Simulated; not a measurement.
³⁷Cl nuclear quadrupole resonance in Cs4TlSbCl12

Cell: a computed structure from the Materials Project (it need not be an observed phase), atoms as given.

Space group P4/mmm (No. 123); a = 7.6569, c = 10.6296 Å.

```
site  Wyckoff  site symmetry       x       y       z
  Cs       4i           2mm.  0.5000  0.0000  0.7774
  Tl       1a          4/mmm  0.0000  0.0000  0.0000
  Sb       1d          4/mmm  0.5000  0.5000  0.5000
 Cl7       2g            4mm  0.0000  0.0000  0.7519
 Cl8       2h            4mm  0.5000  0.5000  0.2727
 Cl9       4k           m.2m  0.7232  0.7232  0.5000
Cl10       4j           m.2m  0.2439  0.2439  0.0000
```

One atom of each set is listed.

All values are calculated (DFT, r2SCAN, plane waves and PAW, scalar-relativistic, 500 eV cutoff, Γ-centred 4×4×3 k-points, Fermi–Dirac smearing 0.02 eV), not measured.

³⁷Cl: I = 3/2, Q = -63.93 mb (year-2017 value). Static lattice, zero field.

Question: Predict the zero-field ³⁷Cl lines of each site.

Answer: For I = 3/2 there is one line, ν = (|C_Q|/2)(1 + η²/3)^½.

```
site  atoms  V_zz (10²¹ V/m²)  C_Q (MHz)     η  line frequencies (MHz)
 Cl7      2             12.95      -20.0  0.00                    10.0
 Cl8      2              24.7      -38.1  0.00                    19.1
 Cl9      4              24.5      -37.9  0.02                    19.0
Cl10      4             12.03      -18.6  0.01                    9.30
```

Question: And for Cl-35 (I = 3/2, Q = -81.12 mb) on Cl8?

Answer: C_Q scales with Q to -48.4 MHz, with lines at 24.2 MHz.

An axis of threefold or higher order runs through Cl7 and Cl8, so V_zz lies along it and η is zero. At Cl9 V_zz points along its bond to Sb (within 1°). At Cl10 V_zz points along its bond to Tl (within 1°).

Without spin–orbit coupling the gradients at and beside Tl can be off by some per cent, at some sites by more.

Time and hardware: the run behind this (18 atoms in its input) took 2.5 min on one thread of Arm Neoverse V1. Launch command: `dft run input.yaml --threads 1 --pin off --max-ram 2560MiB --backend cpu --events-out ev --progress --plain --runs-dir out`. The host was shared, and the program was a development build.
